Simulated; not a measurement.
**Debugging a calculation of SiO₂**

Intended: SiO₂, LDA, plane waves and PAW. The input:

```yaml
crystal:
  lattice:
    - [-2.37405, 2.37405, 3.744]
    - [2.37405, -2.37405, 3.744]
    - [2.37405, 2.37405, -3.744]
  atoms:
    - { symbol: Si, position: [0.0, 0.0, 0.0] }
    - { symbol: Si, position: [0.75, 0.25, 0.5] }
    - { symbol: O, position: [0.99838, 0.625, 0.87338] }
    - { symbol: O, position: [0.375, 0.24838, 0.37338] }
    - { symbol: O, position: [0.75162, 0.125, 0.12662] }
    - { symbol: O, position: [0.875, 0.00162, 0.62662] }
basis:
  ecutwfc: 420
kpoints:
  mp_grid: { grid: [8, 8, 8] }
hamiltonian:
  xc: lda
  hubbard: { sites: [{ species: Fe, l: d, u_eff: 4.0 }] }
scf:
  occupations: { method: gaussian, width: 0.02 }
output:
  forces: true
  stress: true
  eigenvalues: true
```

Command:

```bash
dft run input.yaml --threads 1 --pin off --max-ram 2560MiB --backend cpu --events-out ev --progress --plain --runs-dir out
```

Output, shortened:

```text
Error: inconsistent input (hamiltonian.hubbard.sites[].species, crystal.atoms): hamiltonian.hubbard: Fe is not a species of this cell
```

Question: Which fault does the input hold?
A. Two atoms' positions swapped
B. An atom left out of the cell, with fixed occupations
C. A smearing that washes the moments out
D. No empty bands beside a smearing
E. A Hubbard U on a species that isn't in the cell

Answer: E. The entry names no atom of the cell. The cure is the entry removed.

Mended input, as a difference:

```diff
 hamiltonian:
-  hubbard: { sites: [{ species: Fe, l: d, u_eff: 4.0 }] }
```

With the mended input the run converges and gives a pressure of -2.94 GPa, a largest force of 0.288 eV/Å, a gap on the mesh of 5.82 eV.

The mended run took 11 s on 1 thread of Intel(R) Xeon(R) Platinum 8375C CPU @ 2.90GHz (Ice Lake) (shared host), peak memory 0.4 GiB.

This form isn't the usual stable structure of the compound.